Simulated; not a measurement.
## One input, then a changed one: CuAgO2

First run: DFT, PBEsol, PAW with the program's default frozen-core files, scalar-relativistic.

Command: `dft run input.yaml --threads 1 --pin off --max-ram 3072MiB --backend cpu --events-out ev --progress --plain --runs-dir out` It took 13 s on 1 thread of Arm Neoverse V1, with other jobs on the host, peak memory 0.44 GiB.

```yaml
crystal:
  lattice:
    - [3.0378, -1.4044, 0.0]
    - [3.0378, 1.4044, 0.0]
    - [-1.8135276788, 0.0, 5.5857763291]
  atoms:
    - { symbol: Cu, position: [0.5, 0.5, 0.5] }
    - { symbol: Ag, position: [0.0, 0.0, 0.0] }
    - { symbol: O, position: [0.1457, 0.1457, 0.699] }
    - { symbol: O, position: [0.8543, 0.8543, 0.301] }
kpoints:
  mp_grid: { grid: [10, 10, 5] }
scf:
  occupations: { method: fermi_dirac, width: 0.05 }
hamiltonian:
  xc: pbesol
  pseudopotentials: { kind: paw }
output:
  forces: true
  stress: true
  eigenvalues: true
  populations: true
```

The cell is entry 1509289 of the Crystallography Open Database, unrelaxed.

This run: the undistorted cell.

It converges in 9 SCF iterations at a pressure of -4.02 GPa, largest force 0.420 eV/Å, cutoff 420 eV.

The input is then changed:

```diff
 kpoints:
-  mp_grid: { grid: [10, 10, 5] }
+  mp_grid: { grid: [10, 10, 5], shift: [0.5, 0.5, 0.5] }
 scf:
   xc: pbesol
-  pseudopotentials: { kind: paw }
+  pseudopotentials: { kind: paw_fr }
 output:
   populations: true
+magnetization:
+  noncollinear: true
+  spin_orbit: true
```

Problem. Predict the outcome of the changed run.

Solution. It converges in 12 SCF iterations at a pressure of -4.03 GPa, largest force 0.431 eV/Å, cutoff 420 eV. More than one line changes, and not each need have an effect. Results part of its log:
```
SCF 1 converged in 12 iterations: F = -15231.689108 eV  dr2 = 6.80e-9
  greatest PAW one-centre occupation: 1.001 electrons in one spin orbital (limit 2), on the Ag atom at site 1 (counted from 0), in its partial waves of l = 0
SCF converged after 12 iterations
Magnetization: |M| = 0.0000 μB,  M = (+0.0000, +0.0000, +0.0000) μB
Absolute magnetization: 0.0000 μB (∫|m|)
  site 0: m = (+0.0000, +0.0000, +0.0000) μB, |m| = 0.0000 μB  (R = 0.77 Å)
  site 1: m = (+0.0000, +0.0000, +0.0000) μB, |m| = 0.0000 μB  (R = 0.91 Å)
  site 2: m = (+0.0000, +0.0000, +0.0000) μB, |m| = 0.0000 μB  (R = 0.77 Å)
  site 3: m = (+0.0000, +0.0000, +0.0000) μB, |m| = 0.0000 μB  (R = 0.77 Å)
Free energy (F): -15231.689108 eV
[... lines left out ...]
  k-point 1: bands = ["-101.3626", "-101.3626", "-79.1710", "-79.1710", "-60.6919", "-60.6919", "-58.3345", "-58.3345", "-57.6440", "-57.6440", "-46.2340", "-46.2340", "-41.1460", "-41.1460", "-41.0713", "-41.0713", "-7.5686", "-7.5686", "-6.4574", "-6.4574", "4.8347", "4.8347", "5.6833", "5.6833", "6.5122", "6.5122", "6.6947", "6.6947", "7.2940", "7.2940", "7.8362", "7.8362", "8.2815", "8.2815", "8.4632", "8.4632", "8.6758", "8.6758", "8.7830", "8.7830", "9.0948", "9.0948", "9.5430", "9.5430", "9.6211", "9.6211", "10.0731", "10.0731", "10.9977", "10.9977", "12.5542", "12.5542", "13.6992", "13.6992", "16.2304", "16.2304", "20.3461", "20.3461", "23.4202", "23.4202"]
  k-point 2: bands = ["-101.3626", "-101.3626", "-79.1710", "-79.1710", "-60.6919", "-60.6919", "-58.3345", "-58.3345", "-57.6440", "-57.6440", "-46.2340", "-46.2340", "-41.1460", "-41.1460", "-41.0713", "-41.0713", "-7.5307", "-7.5307", "-6.5083", "-6.5083", "5.1421", "5.1421", "5.7014", "5.7014", "6.3712", "6.3712", "6.7394", "6.7394", "7.0660", "7.0660", "7.5433", "7.5433", "8.1850", "8.1850", "8.6103", "8.6103", "8.6780", "8.6780", "8.8040", "8.8040", "9.0899", "9.0899", "9.4375", "9.4375", "9.7228", "9.7228", "10.5094", "10.5094", "10.6828", "10.6828", "12.5229", "12.5229", "14.2687", "14.2687", "15.7341", "15.7341", "20.6899", "20.6899", "23.2051", "23.2051"]
  k-point 139: bands = ["-101.3624", "-101.3624", "-79.1691", "-79.1691", "-60.6930", "-60.6930", "-58.3358", "-58.3358", "-57.6457", "-57.6457", "-46.2420", "-46.2420", "-41.1584", "-41.1584", "-41.0827", "-41.0827", "-7.1183", "-7.1183", "-6.3077", "-6.3077", "4.9433", "4.9433", "5.3220", "5.3220", "5.6062", "5.6062", "6.7265", "6.7265", "6.7772", "6.7772", "7.5186", "7.5186", "7.6757", "7.6757", "8.7890", "8.7890", "8.9014", "8.9014", "9.1388", "9.1388", "9.4711", "9.4711", "9.6529", "9.6529", "9.8074", "9.8074", "10.3633", "10.3633", "10.8264", "10.8264", "12.3287", "12.3287", "15.8738", "15.8738", "16.8444", "16.8444", "19.1993", "19.1993", "20.6541", "20.6541"]
--- Löwdin populations: 4 sites ---
  site symbol       q [e]
     0     Cu     17.8150
     1     Ag     18.3225
     2      O      6.8187
     3      O      6.8187
  spilling = 0.004504 (of n_electrons = 50.000000)
```
